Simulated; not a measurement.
**BiAu: the effect of target pressure**

Crystal: BiAu.

```
CELL_PARAMETERS angstrom
2.22316 -2.20095 0.00000
2.22316 2.20095 0.00000
-0.16568 0.00000 5.70356
ATOMIC_POSITIONS crystal
Bi 0.00000 0.00000 0.50000
Au 0.00000 0.00000 0.00000
```

The cell comes from a database or a generator and needn't be the stable form of this composition.

Alike in all runs:

```yaml
Program: an electronic-structure code
Task: relaxation of cell and atoms
Functional: PBE
Potentials_or_basis: built-in PAW
Cutoff: "420 eV (not typed: the program's choice for these potentials)"
k_mesh: 9 × 9 × 5
Occupations: fermi-dirac, width 0.05 eV
Spin: no spin polarisation
```

Each run relaxes the cell or the atoms first.

```tsv
target pressure	relaxed volume (Å³/atom)
0 GPa	28.07
2 GPa	27.06
5 GPa	25.91
10 GPa	22.01
20 GPa	?
30 GPa	19.91
```

Task: What does the run with target pressure 20 GPa give?

Result: Relaxed volume 21.13 Å³/atom.

Worked out: A parabola through the other rows of the relaxed volume, of slope -0.133 Å³/atom per GPa there, gives 19.67 Å³/atom, against the run's 21.13.

Caveats: the plane-wave basis is chosen anew once the cell has moved, so the energies of steps on either side of that aren't comparable; the volume moved by over 15 % (some runs).

Cost: 6 timed runs behind this (PBE cell relaxation; inputs of 2 atoms) needed 22 s to 1.9 min of wall time each (median 69 s), on 2 threads of Arm Neoverse V2. Launch command: `dft run input.yaml --threads 2 --pin off --max-ram 5632MiB --backend cpu --events-out ev --progress --plain --runs-dir out`. The hosts were shared, so the times are rough. The program was a development build.
